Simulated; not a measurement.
# Sr3AsN: a relaxation, part 2 of 2

The task: find the equilibrium cell of Sr3AsN.

DFT PBEsol, scalar-relativistic, plane waves, PAW.

## Step 3: Relaxing cell and atoms

input.yaml reads:

```yaml
crystal:
  lattice:
    - [5.09566939, 0.0, 0.0]
    - [0.0, 5.09566939, 0.0]
    - [0.0, 0.0, 5.09566939]
  atoms:
    - { symbol: Sr, position: [0.0, 0.5, 0.5] }
    - { symbol: Sr, position: [0.5, 0.0, 0.5] }
    - { symbol: Sr, position: [0.5, 0.5, 0.0] }
    - { symbol: As, position: [0.0, 0.0, 0.0] }
    - { symbol: "N", position: [0.5, 0.5, 0.5] }
basis:
  ecutwfc: 420
kpoints:
  mp_grid: { grid: [8, 8, 8] }
hamiltonian:
  xc: pbesol
scf:
  occupations: { method: gaussian, width: 0.02 }
output:
  forces: true
  stress: true
  eigenvalues: true
  write_density: true
  write_potential: true
  elf: true
  volumetric_format: npy
relax:
  adjacent_minimum: "off"
  f_tol: 0.005
  max_steps: 80
  cell: { stress_tol: 0.05 }
```

On the command line:

```sh
$ dft run input.yaml --threads 4 --pin off --max-ram 9216MiB --backend cpu --events-out ev --progress --plain --runs-dir out
```

What it wrote:

```text
Warning: RAYON_NUM_THREADS=4 ignored (pool sized by the plan → 4); use --threads N
Engine: dft, aarch64-unknown-linux-gnu
Pseudopotentials: kind: paw
Pseudopotential: Sr, paw, valence charge 10, recommended cutoff 420 eV (normal), Sr.paw
Pseudopotential: As, paw, valence charge 15, recommended cutoff 420 eV (normal), As.paw
Pseudopotential: N, paw, valence charge 5, recommended cutoff 420 eV (normal), N.paw
Functional definition: PBEsol
  exchange = pbesol_x
  correlation = pbesol_c
Crystal: 5 atoms, lattice volume = 132.313 Å³
Basis set: ecut = 420 eV, 2553 PW (Γ), exchange–correlation on 72×72×72 points (8 copies of the dense FFT grid, shifted against one another)
Bands: 30, of which v1, the nominal top of the filled ones, is band 25 counted from 1 (24 counted from 0)
Symmetry: 48 space group operations
Space group: Pm-3m (ITA 221), of the structure as read, at distance tolerance 5.1e-5 Å
k-points: 35 of 512
Non-local potential: Sr, projectors of the file, l = 0: 3, l = 1: 2, l = 2: 2
Non-local potential: As, projectors of the file, l = 0: 2, l = 1: 2, l = 2: 3, l = 3: 1
Non-local potential: N, projectors of the file, l = 0: 2, l = 1: 2, l = 2: 1
PAW form: soft (Blöchl's): semilocal exchange-correlation on the pseudo side does not see the compensation charge
PAW frozen core: Sr, regenerated for the run's functional, and the local potential with it (the file was generated under x = pbe(κ = 0.804, μ = 0.2195149727645171), c = pbe(β = 0.06672455060314922))
PAW frozen core: As, regenerated for the run's functional, and the local potential with it (the file was generated under x = pbe(κ = 0.804, μ = 0.2195149727645171), c = pbe(β = 0.06672455060314922))
PAW frozen core: N, regenerated for the run's functional, and the local potential with it (the file was generated under x = pbe(κ = 0.804, μ = 0.2195149727645171), c = pbe(β = 0.06672455060314922))
PAW one-centre angular grid: Sr, 110 points (default); XC on 64 Gauss nodes
PAW one-centre angular grid: As, 590 points (default); XC on 64 Gauss nodes
PAW one-centre angular grid: N, 110 points (default); XC on 64 Gauss nodes
Initial density: superposition of atomic densities (neutral atoms: chi_scale 0, normalization atom), corrected by the library's trained network
Initial wavefunctions: pseudopotential atomic-orbital guess
Functional: x = pbesol(κ = 0.804, μ = 0.12345679012345678), c = pbesol(β = 0.046)
SCF iter   1: F=—  HF=-15672.797214 eV  |F-HF|=—  |Δ(HF+E_count)|=         —  Δρ=6.72e-3  dr2=7.80e-2  ethr=1.77e-3  ⟨swp⟩=9.1  Hψ=5615  notcnv=0
preconditioner: auto → Resta (q_TF=auto, 2.320 Å⁻¹)  ε∞=3.0  [insulator: Δε(μ)=0.297 eV  Ē_g=13.155 eV  σ=0.020 eV  W_gap=1.00  n_scr=26 (ndim 8)  ℏωp=18.8 eV  f_vac=0.000  D(μ)=0.00/eV (n_scr^D=0)  ε∞_Penn≈3.0]
SCF iter   2: F=—  HF=-15672.785927 eV  |F-HF|=—  |Δ(HF+E_count)|=   1.13e-2  Δρ=3.41e-3  dr2=2.07e-2  ethr=1.56e-4  ⟨swp⟩=2.8  Hψ=1822  notcnv=0  defer=33
SCF iter   3: F=—  HF=-15672.782445 eV  |F-HF|=—  |Δ(HF+E_count)|=   3.48e-3  Δρ=8.15e-4  dr2=1.28e-3  ethr=4.14e-5  ⟨swp⟩=2.4  Hψ=1455  notcnv=0  defer=35
SCF iter   4: F=—  HF=-15672.782314 eV  |F-HF|=—  |Δ(HF+E_count)|=   1.32e-4  Δρ=2.80e-4  dr2=1.08e-4  ethr=2.56e-6  ⟨swp⟩=2.0  Hψ=1225  notcnv=0  defer=35
SCF iter   5: F=—  HF=-15672.782325 eV  |F-HF|=—  |Δ(HF+E_count)|=   1.16e-5  Δρ=8.74e-5  dr2=9.41e-6  ethr=2.17e-7  ⟨swp⟩=2.9  Hψ=1956  notcnv=0  defer=35
SCF iter   6: F=—  HF=-15672.782302 eV  |F-HF|=—  |Δ(HF+E_count)|=   2.32e-5  Δρ=1.63e-5  dr2=3.01e-7  ethr=1.88e-8  ⟨swp⟩=2.0  Hψ=1790  notcnv=0  defer=35
SCF iter   7: F=-15672.782302 eV  HF=-15672.782302 eV  |F-HF|=9.05e-9  |Δ(HF+E_count)|=   5.73e-8  Δρ=6.19e-6  dr2=3.74e-8  ethr=2.00e-10  ⟨swp⟩=15.5  Hψ=8819  notcnv=0
SCF 1 converged in 7 iterations: F = -15672.782302 eV  dr2 = 3.74e-8
relax step   1: F+E_penalty+E_count = -15672.78230229 eV  Δ(F+E_penalty+E_count) = +0.000e0 eV  max|allowed force component| = 1.609e-29 eV/Å  Δτ_max = 0.0000 Å  P = -1.564 GPa  Ω = 132.313 Å³  (7 SCF iters, dr2 threshold 1.00e-7 eV, accepted)
Crystal: 5 atoms, lattice volume = 125.827 Å³
Basis set: ecut = 420 eV, 2517 PW (Γ), exchange–correlation on 72×72×72 points (8 copies of the dense FFT grid, shifted against one another)
Initial density: handed on by an earlier stage of this run
Initial wavefunctions: those handed on with the density
iter 1 solved again at ethr=1.50e-4 eV; its pass at ethr=3.10e-3 eV (dr2=7.51e-2 eV) is discarded
SCF iter   1: F=—  HF=-15672.815547 eV  |F-HF|=—  |Δ(HF+E_count)|=         —  Δρ=5.46e-3  dr2=7.60e-2  ethr=1.50e-4  ⟨swp⟩=1.3  Hψ=5817  notcnv=0
preconditioner: auto → Resta (q_TF=auto, 2.339 Å⁻¹)  ε∞=3.1  [insulator: Δε(μ)=0.497 eV  Ē_g=13.244 eV  σ=0.020 eV  W_gap=1.00  n_scr=26 (ndim 8)  ℏωp=19.3 eV  f_vac=0.000  D(μ)=0.00/eV (n_scr^D=0)  ε∞_Penn≈3.1]
SCF iter   2: F=—  HF=-15672.802493 eV  |F-HF|=—  |Δ(HF+E_count)|=   1.31e-2  Δρ=3.51e-3  dr2=1.56e-2  ethr=1.50e-4  ⟨swp⟩=2.9  Hψ=1593  notcnv=0
SCF iter   3: F=—  HF=-15672.799578 eV  |F-HF|=—  |Δ(HF+E_count)|=   2.92e-3  Δρ=6.76e-4  dr2=1.59e-3  ethr=3.11e-5  ⟨swp⟩=2.5  Hψ=1738  notcnv=0  defer=26
SCF iter   4: F=—  HF=-15672.799179 eV  |F-HF|=—  |Δ(HF+E_count)|=   3.98e-4  Δρ=3.16e-4  dr2=2.05e-4  ethr=3.17e-6  ⟨swp⟩=2.1  Hψ=1254  notcnv=0  defer=26
SCF iter   5: F=—  HF=-15672.799141 eV  |F-HF|=—  |Δ(HF+E_count)|=   3.84e-5  Δρ=9.02e-5  dr2=1.69e-5  ethr=4.10e-7  ⟨swp⟩=2.0  Hψ=1786  notcnv=0  defer=27
SCF iter   6: F=—  HF=-15672.799135 eV  |F-HF|=—  |Δ(HF+E_count)|=   6.03e-6  Δρ=3.46e-5  dr2=1.26e-6  ethr=3.39e-8  ⟨swp⟩=2.1  Hψ=1761  notcnv=0  defer=27
SCF iter   7: F=-15672.799135 eV  HF=-15672.799135 eV  |F-HF|=4.89e-9  |Δ(HF+E_count)|=   2.23e-7  Δρ=5.21e-6  dr2=2.98e-8  ethr=1.00e-9  ⟨swp⟩=14.6  Hψ=8615  notcnv=0
SCF 2 converged in 7 iterations: F = -15672.799135 eV  dr2 = 2.98e-8
relax step   2: F+E_penalty+E_count = -15672.79913509 eV  Δ(F+E_penalty+E_count) = -1.683e-2 eV  max|allowed force component| = 6.876e-30 eV/Å  Δτ_max = 0.0000 Å  P = +1.008 GPa  Ω = 125.827 Å³  energy of the carried Pulay correction = +3.353e-3 eV  (7 SCF iters, dr2 threshold 5.00e-7 eV, accepted)
Crystal: 5 atoms, lattice volume = 128.293 Å³
iter 1 solved again at ethr=2.55e-5 eV; its pass at ethr=3.10e-3 eV (dr2=1.27e-2 eV) is discarded
SCF iter   1: F=—  HF=-15672.807827 eV  |F-HF|=—  |Δ(HF+E_count)|=         —  Δρ=2.23e-3  dr2=1.30e-2  ethr=2.55e-5  ⟨swp⟩=1.2  Hψ=5668  notcnv=0
preconditioner: auto → Resta (q_TF=auto, 2.332 Å⁻¹)  ε∞=3.1  [insulator: Δε(μ)=0.307 eV  Ē_g=13.187 eV  σ=0.020 eV  W_gap=1.00  n_scr=26 (ndim 8)  ℏωp=19.1 eV  f_vac=0.000  D(μ)=0.00/eV (n_scr^D=0)  ε∞_Penn≈3.1]
SCF iter   2: F=—  HF=-15672.805738 eV  |F-HF|=—  |Δ(HF+E_count)|=   2.09e-3  Δρ=1.50e-3  dr2=2.96e-3  ethr=2.55e-5  ⟨swp⟩=2.7  Hψ=1558  notcnv=0
SCF iter   3: F=—  HF=-15672.805177 eV  |F-HF|=—  |Δ(HF+E_count)|=   5.61e-4  Δρ=2.62e-4  dr2=2.42e-4  ethr=5.92e-6  ⟨swp⟩=2.0  Hψ=1352  notcnv=0
SCF iter   4: F=—  HF=-15672.805098 eV  |F-HF|=—  |Δ(HF+E_count)|=   7.89e-5  Δρ=1.18e-4  dr2=3.15e-5  ethr=4.84e-7  ⟨swp⟩=2.0  Hψ=1240  notcnv=0
SCF iter   5: F=—  HF=-15672.805096 eV  |F-HF|=—  |Δ(HF+E_count)|=   2.07e-6  Δρ=3.30e-5  dr2=2.27e-6  ethr=6.30e-8  ⟨swp⟩=2.0  Hψ=1820  notcnv=0
SCF iter   6: F=-15672.805095 eV  HF=-15672.805095 eV  |F-HF|=6.09e-8  |Δ(HF+E_count)|=   1.11e-6  Δρ=1.43e-5  dr2=2.58e-7  ethr=1.00e-9  ⟨swp⟩=12.5  Hψ=9928  notcnv=0
SCF 3 converged in 6 iterations: F = -15672.805095 eV  dr2 = 2.58e-7
relax step   3: F+E_penalty+E_count = -15672.80509452 eV  Δ(F+E_penalty+E_count) = -5.959e-3 eV  max|allowed force component| = 4.018e-29 eV/Å  Δτ_max = 0.0000 Å  P = -0.049 GPa  Ω = 128.293 Å³  energy of the carried Pulay correction = +2.059e-3 eV  (6 SCF iters, dr2 threshold 5.00e-7 eV, accepted)
[... 11 lines left out ...]
relax step   4: F+E_penalty+E_count = -15672.80330139 eV  Δ(F+E_penalty+E_count) = +1.793e-3 eV  max|allowed force component| = 1.204e-29 eV/Å  Δτ_max = 0.0000 Å  P = -0.069 GPa  Ω = 128.293 Å³  stress off target by 6.92e-2 GPa  SCF on the basis re-selected at this cell (its energy is not comparable with the rows above)  (7 SCF iters)
[... 10 lines left out ...]
relax step   5: F+E_penalty+E_count = -15672.80342360 eV  Δ(F+E_penalty+E_count) = -1.222e-4 eV  max|allowed force component| = 6.324e-30 eV/Å  Δτ_max = 0.0000 Å  P = -0.002 GPa  Ω = 128.128 Å³  energy of the carried Pulay correction = +8.551e-5 eV  (5 SCF iters, dr2 threshold 1.20e-8 eV, accepted)
iter 1 solved again at ethr=4.36e-7 eV; its pass at ethr=3.10e-3 eV (dr2=2.18e-4 eV) is discarded
SCF iter   1: F=—  HF=-15672.803392 eV  |F-HF|=—  |Δ(HF+E_count)|=         —  Δρ=3.41e-6  dr2=1.43e-8  ethr=4.36e-7  ⟨swp⟩=3.5  Hψ=8905  notcnv=0
eigensolver tolerance schedule: the retry pair's looser diagonalisation over-reported the residual by 15215.35 of it (diagonalisation noise at an unbounded share of the residual, at the tolerance the schedule requests for it); recorded, not acted on — ethr = c·dr2/N_el stays at c = 1.0e-1
preconditioner: auto → Resta (q_TF=auto, 2.332 Å⁻¹)  ε∞=3.1  [insulator: Δε(μ)=0.376 eV  Ē_g=13.200 eV  σ=0.020 eV  W_gap=1.00  n_scr=26 (ndim 8)  ℏωp=19.1 eV  f_vac=0.000  D(μ)=0.00/eV (n_scr^D=0)  ε∞_Penn≈3.1]
SCF iter   2: F=—  HF=-15672.803371 eV  |F-HF|=—  |Δ(HF+E_count)|=   2.09e-5  Δρ=1.84e-6  dr2=3.13e-9  ethr=2.86e-11  ⟨swp⟩=3.7  Hψ=2759  notcnv=0
SCF iter   3: F=—  HF=-15672.803371 eV  |F-HF|=—  |Δ(HF+E_count)|=  1.06e-10  Δρ=1.07e-6  dr2=1.09e-9  ethr=6.26e-12  ⟨swp⟩=2.0  Hψ=1820  notcnv=0
SCF iter   4: F=—  HF=-15672.803371 eV  |F-HF|=—  |Δ(HF+E_count)|=  4.73e-10  Δρ=7.14e-7  dr2=8.23e-10  ethr=2.18e-12  ⟨swp⟩=2.0  Hψ=1330  notcnv=0
SCF iter   5: F=—  HF=-15672.803371 eV  |F-HF|=—  |Δ(HF+E_count)|=  1.36e-10  Δρ=3.00e-7  dr2=6.59e-11  ethr=1.65e-12  ⟨swp⟩=2.0  Hψ=1321  notcnv=0
SCF iter   6: F=-15672.803371 eV  HF=-15672.803371 eV  |F-HF|=3.64e-12  |Δ(HF+E_count)|=  1.64e-11  Δρ=1.07e-7  dr2=8.85e-12  ethr=1.00e-12  ⟨swp⟩=6.3  Hψ=5117  notcnv=0
SCF 6 converged in 6 iterations: F = -15672.803371 eV  dr2 = 8.85e-12
relax step   6: F+E_penalty+E_count = -15672.80337098 eV  Δ(F+E_penalty+E_count) = +5.262e-5 eV  max|allowed force component| = 5.082e-30 eV/Å  Δτ_max = 0.0000 Å  P = -0.003 GPa  Ω = 128.128 Å³  stress off target by 2.69e-3 GPa  SCF on the basis re-selected at this cell (its energy is not comparable with the rows above)  (6 SCF iters)
basis re-selected at this cell: Δ(F+E_penalty+E_count) = +5.262e-5 eV, ΔP = -0.001 GPa vs the last step (what re-selecting the basis moved, of the pressure what is left beyond the Pulay correction that the steps carried, after the strain that the cell walked since its last selection, with what the two solves' SCF thresholds leave and, on support functions, any second-order correction that the steps lacked; it is no measure of the basis error at this ecutwfc). This SCF's stress stands 2.69e-3 GPa from its target on what of the cell is left free (relax.cell.stress_tol is 5.00e-2 GPa) and its largest allowed force component is 5.08e-30 eV/Å (relax.f_tol is 5.00e-3 eV/Å): within both
SCF converged after 6 iterations
Free energy (F): -15672.803371 eV
Harris-Foulkes:  -15672.803371 eV  (|F-HF|=3.64e-12)
Internal energy: -15672.803371 eV  (E = F + TS)
E sigma→0 (E₀):  -15672.803371 eV
Fermi energy:    8.770888 eV
--- Per-component energies (eV) ---
  E_band       = -489.362103
  E_kinetic    = 971.397226
  E_local      = -3987.360287  (includes V_loc(G=0)·N_el)
  E_nonlocal   = -11.878642
  E_hartree    = 1547.072943
  E_xc         = -655.081302
  E_vxc        = -642.395511  (∫ρ·V_xc dr)
  E_paw        = -9848.918548  (= ΣΔE_a)
  E_vpaw       = 86.729174  (= ΣTr[D̂ρ^β])
  E_aug_tail   = 0.000093  (compensation charges beyond the density's cutoff)
  E_ewald      = -3689.432425
  E_core_change = 1.397570  (= ΣΔE_core)
  E_smearing   = -0.000000  (= −TS)
  E_closure    = -0.000000  (closes the sum)
  Σ components = -15672.803371   (vs F -15672.803371, Δ=0.00e0)
--- Forces (eV/Å), atoms counted from 1 ---
  atom   1  Sr     0.00000000     0.00000000    -0.00000000
  atom   2  Sr     0.00000000    -0.00000000    -0.00000000
  atom   3  Sr    -0.00000000    -0.00000000     0.00000000
  atom   4  As     0.00000000     0.00000000    -0.00000000
  atom   5  N      0.00000000     0.00000000    -0.00000000
  max |Σ_I F_I| component: 6.71e-30 eV/Å
--- Stress (GPa, compression-positive) ---
       -0.002691       0.000000       0.000000
        0.000000      -0.002691      -0.000000
        0.000000      -0.000000      -0.002691
  P = ⅓ Tr σ = -0.0027 GPa (-0.027 kbar)
--- Band table (eV; the first three rows and the last of 35) ---
  k-point 0: bands = ["-26.2399", "-26.0872", "-26.0872", "-25.9858", "-25.9858", "-25.9858", "-25.9839", "-25.9839", "-8.6900", "-8.6900", "-8.6900", "-8.2768", "-8.2768", "-8.2768", "-7.8837", "-7.8837", "-7.8837", "-3.4630", "-1.0929", "7.6645", "7.6645", "7.6645", "8.5826", "8.5826", "8.5826", "8.9587", "8.9587", "9.0866", "9.9137", "9.9137"]
  k-point 1: bands = ["-26.2347", "-26.0923", "-26.0870", "-25.9858", "-25.9858", "-25.9858", "-25.9840", "-25.9839", "-8.6775", "-8.6736", "-8.6736", "-8.2828", "-8.2828", "-8.2801", "-7.9415", "-7.8959", "-7.8959", "-3.3638", "-1.0586", "7.1524", "7.6045", "7.6045", "8.1349", "8.4321", "8.4321", "9.0971", "9.1725", "9.8237", "9.9770", "10.2519"]
  k-point 2: bands = ["-26.2203", "-26.1063", "-26.0866", "-25.9858", "-25.9858", "-25.9858", "-25.9843", "-25.9841", "-8.6364", "-8.6288", "-8.6288", "-8.3022", "-8.3022", "-8.2882", "-8.0867", "-7.9257", "-7.9257", "-3.1228", "-0.9735", "6.4226", "7.4608", "7.4608", "7.4676", "8.2177", "8.2177", "9.4845", "9.5743", "10.1553", "10.9179", "10.9991"]
  k-point 34: bands = ["-26.1367", "-26.1367", "-26.1367", "-25.9846", "-25.9846", "-25.9846", "-25.9846", "-25.9846", "-9.3184", "-8.6934", "-8.6934", "-8.6934", "-8.0374", "-8.0374", "-8.0374", "-7.7546", "-7.7546", "-1.7168", "-0.8913", "5.9929", "5.9929", "5.9929", "7.1012", "7.1012", "7.1012", "10.6918", "10.6918", "10.6918", "11.4147", "12.2438"]
--- Relaxed structure (4 steps of the walk, 4 accepted, 2 SCFs on fresh bases) ---
  F+E_penalty+E_count = -15672.80337098 eV   max|allowed force component| = 5.082e-30 eV/Å   (the final SCF, on the basis selected at the relaxed cell)
  cell:  # Å, volume = 128.1281 Å³
    - [5.041365477035394, 1.925303014066797e-34, 6.419766481290786e-34]
    - [6.413497178086401e-35, 5.041365477035394, -1.2839532962581572e-34]
    - [7.0617431294198645e-34, -1.2839532962581572e-34, 5.041365477035394]
  atoms:
    - { symbol: Sr, position: [-2.1899693348033808e-36, 0.5, 0.5] }
    - { symbol: Sr, position: [0.5, 5.31498175598448e-37, 0.5] }
    - { symbol: Sr, position: [0.5, 0.5, -7.874047043833224e-38] }
    - { symbol: As, position: [4.010842713817414e-36, 2.3622141137515785e-37, 3.1496188182781473e-37] }
    - { symbol: N, position: [0.5, 0.5, 0.5] }
```

Wall time 15 s (4 threads of Arm Neoverse V1, shared host); peak memory 0.52 GiB.

Relaxation path:

```
step  energy from step 1 (eV/cell)  largest force component (eV/Å)  pressure (GPa)  volume (Å³)
   1                        0.0000                          0.0000           -1.56       132.31
   2                       -0.0168                          0.0000            1.01       125.83
   3                       -0.0228                          0.0000           -0.05       128.29
   4                       -0.0210                          0.0000           -0.07       128.29
   5                       -0.0211                          0.0000            0.00       128.13
   6                       -0.0211                          0.0000            0.00       128.13
```

Step 1 is the start. Steps 4, 6 each repeat the geometry before them on a plane-wave basis chosen anew, so the energy can jump there without any move.

|  | before | after | change |
| --- | --- | --- | --- |
| a (Å) | 5.096 | 5.041 | -1.1 % |
| b (Å) | 5.096 | 5.041 | -1.1 % |
| c (Å) | 5.096 | 5.041 | -1.1 % |
| volume (Å³/atom) | 26.46 | 25.63 | -3.2 % |
| shortest distance (Å) | 2.548 | 2.521 | -1.1 % |
| space group (0.01 Å) | Pm-3m | Pm-3m | same |

Forces and stress were held to the start's 48 operations: a distortion of lower symmetry was not tested.

Density in a lattice plane of the grid's cell (edges 5.04 and 5.04 Å, at 0.500 of the third edge), which holds Sr and N.

Ten even steps from ' ' (0.04 e/Å³) to '@' (3.48 e/Å³):
```
              ..::++##**++**##++::..            
                ..--++######++--..              
                  ..::======::..                
                    ..........                  
                                                
....                  ......                  ..
====::..          ....::::::....          ..::==
####++--..      ..::--++**++--::..      ..--++##
++**##++::..    ..--**%%@@%%**--..    ..::++##**
::++##**--..  ....==##@@@@@@##==....  ..--**##++
++**##++::..    ..--**%%@@%%**--..    ..::++##**
####++--..      ..::--++**++--::..      ..--++##
====::..          ....::::::....          ..::==
....                  ......                  ..
                                                
                    ..........                  
                  ..::======::..                
                ..--++######++--..              
              ..::++##**++**##++::..            
              ..--**##++::++##**--..            
```
Columns run along the first of these edges and rows up along the second, over one cell in 24 and 20 even steps from the bottom left corner. Atoms in the plane (fractional): Sr at (1.00, 0.50), Sr at (0.50, 1.00), N at (0.50, 0.50).

ELF in the same plane.

Values, 12 rows by 12 columns:
```
0.12 0.09 0.04 0.17 0.76 0.82 0.61 0.82 0.76 0.17 0.04 0.09
0.04 0.04 0.03 0.05 0.30 0.66 0.75 0.66 0.30 0.05 0.03 0.04
0.28 0.17 0.05 0.07 0.14 0.16 0.18 0.16 0.14 0.07 0.05 0.17
0.83 0.76 0.30 0.14 0.54 0.69 0.71 0.69 0.54 0.14 0.30 0.76
0.58 0.82 0.66 0.16 0.69 0.81 0.65 0.81 0.69 0.16 0.66 0.82
0.00 0.61 0.75 0.18 0.71 0.65 0.02 0.65 0.71 0.18 0.75 0.61
0.58 0.82 0.66 0.16 0.69 0.81 0.65 0.81 0.69 0.16 0.66 0.82
0.83 0.76 0.30 0.14 0.54 0.69 0.71 0.69 0.54 0.14 0.30 0.76
0.28 0.17 0.05 0.07 0.14 0.16 0.18 0.16 0.14 0.07 0.05 0.17
0.04 0.04 0.03 0.05 0.30 0.66 0.75 0.66 0.30 0.05 0.03 0.04
0.12 0.09 0.04 0.17 0.76 0.82 0.61 0.82 0.76 0.17 0.04 0.09
0.16 0.12 0.04 0.28 0.83 0.58 0.00 0.58 0.83 0.28 0.04 0.12
```
Columns run along the first of these edges and rows up along the second, over one cell in 12 and 12 even steps from the bottom left corner. Atoms in the plane (fractional): Sr at (1.00, 0.50), Sr at (0.50, 1.00), N at (0.50, 0.50).

Both are smooth fields of the valence electrons: close to the nuclei they are not physical.

Outside the cores ELF peaks at 0.84 in the shell around N, 0.7 Å from N; 0.74 beside As, off the lines to its neighbours, 1.3 Å from As.

## Step 4: Summary of results

The summary covers parts 1 to 2. Changes of volume or cell count from the first structure of part 1.

| quantity | value |
| --- | --- |
| relaxed cell | a = 5.041 Å, b = 5.041 Å, c = 5.041 Å, α = 90.00°, β = 90.00°, γ = 90.00° |
| space group (0.01 Å) | Pm-3m (No. 221) |
| volume | 25.63 Å³/atom |
| formation energy (elements from runs with the same settings, not shown) | -0.93 eV/atom |
| gap on the mesh | 0.38 eV |

In words: The relaxed volume is 3.2 % smaller than at the start.

The gaps are Kohn-Sham values of a semilocal functional, not quasiparticle or optical gaps. Such gaps usually fall short of the measured ones.
